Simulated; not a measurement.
**Calculated quadrupolar parameters for YF₃**

The cell is a computed structure from the Materials Project (it need not be an observed phase), atoms as given.

```cif
data_YF3
_symmetry_space_group_name_H-M 'P-3c1'
_symmetry_Int_Tables_number 165
_cell_length_a 6.7593
_cell_length_b 6.7593
_cell_length_c 6.9443
_cell_angle_alpha 90.000
_cell_angle_beta 90.000
_cell_angle_gamma 120.000
loop_
_atom_site_label
_atom_site_type_symbol
_atom_site_symmetry_multiplicity
_atom_site_Wyckoff_symbol
_atom_site_fract_x
_atom_site_fract_y
_atom_site_fract_z
Y Y 6 f 0.6545 0.0000 0.7500
F7 F 12 g 0.3069 0.9332 0.9211
F19 F 4 d 0.6667 0.3333 0.8180
F23 F 2 a 0.0000 0.0000 0.7500
```

One atom of each set is listed.

All values are calculated (DFT, r2SCAN, plane waves and PAW, scalar-relativistic, 500 eV cutoff, Γ-centred 4×4×4 k-points, Fermi–Dirac smearing 0.02 eV), not measured.

Conventions: |V_zz| ≥ |V_yy| ≥ |V_xx|, η = (V_xx − V_yy)/V_zz, C_Q = eQV_zz/h.

Task: What field gradients does the calculation give at each kind of site?

Result: 

```tsv
site	atoms	first shell	V_zz (10²¹ V/m²)	η	C_Q (MHz)
Y	6	9 F at 2.26–2.46 Å	-3.34	0.91	–
F7	12	3 Y at 2.31–2.46 Å; also 1 Y at 2.92 Å	-3.44	0.39	–
F19	4	3 Y at 2.26 Å	-5.22	0.00	–
F23	2	3 Y at 2.34 Å	-3.69	0.00	–
```

An axis of threefold or higher order runs through F19 and F23, so V_zz lies along it and η is zero. At F7 V_zz stands upright on the plane through its three neighbours (within 3°).

Y, F have no stable isotope with a ground-state quadrupole moment in the table, so no C_Q is given.

Without spin–orbit coupling (the program notes it for Y) the gradients can shift by some per cent, and by up to a factor of two, as the program warns.

Hardware: 1 thread of Intel Xeon Platinum 8488C (Sapphire Rapids) (x86_64; 64 cores open to the job, memory cap 2.5 GiB, no GPU), a shared host with a load of 0.6 a core. Wall time 86 s, CPU time 85 s, peak memory 1.3 GiB.
